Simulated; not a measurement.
Cell and atoms are relaxed with the symmetry kept. Start:

```xyz
4
Lattice="3.8570 0.0000 0.0000 0.0000 3.8570 0.0000 0.0000 0.0000 3.8570" Properties=species:S:1:pos:R:3 pbc="T T T"
Nb    0.0000    0.0000    0.0000
Rh    0.0000    1.9285    1.9285
Rh    1.9285    0.0000    1.9285
Rh    1.9285    1.9285    0.0000
```

All numbers below come from DFT r2SCAN, scalar-relativistic, plane waves, PAW.

Plane waves to 500 eV, a k mesh through Γ of 12×12×12 on the computed 4-atom cell and Gaussian smearing (0.10 eV); no spin polarisation.

Question: What does it relax to?

Answer: The volume goes up by 0.11 Å³/atom to 14.45 Å³/atom, and the energy falls by 0.7 meV/atom. Final structure:
Space group Pm-3m (No. 221). a = 3.866 Å, b = 3.866 Å, c = 3.866 Å, α = 90.00°, β = 90.00°, γ = 90.00°
```
atom site symmetry x y z
  Nb    1a m-3m  0.0000  0.0000  0.0000
  Rh    3c    4/mm.m  0.0000  0.5000  0.5000
```

Course of the relaxation (steps run on the plane waves of an earlier cell, and the basis is chosen afresh near the end, so energy and pressure can step there; trial steps that raised the energy were taken back; energies are free energies):

```json
{"step": "1", "E − E_final (meV/atom)": "0.7", "P (GPa)": "2.02", "V (Å³/atom)": "14.34"}
{"step": "2", "E − E_final (meV/atom)": "1.2", "P (GPa)": "-2.60", "V (Å³/atom)": "14.59"}
{"step": "3", "E − E_final (meV/atom)": "0.0", "P (GPa)": "-0.04", "V (Å³/atom)": "14.45"}
{"step": "4", "E − E_final (meV/atom)": "0.0", "P (GPa)": "-0.03", "V (Å³/atom)": "14.45"}
```

Cost: 1 run of about 1.2 core-minutes, on Intel Xeon Platinum 8559C (Emerald Rapids) (shared hosts).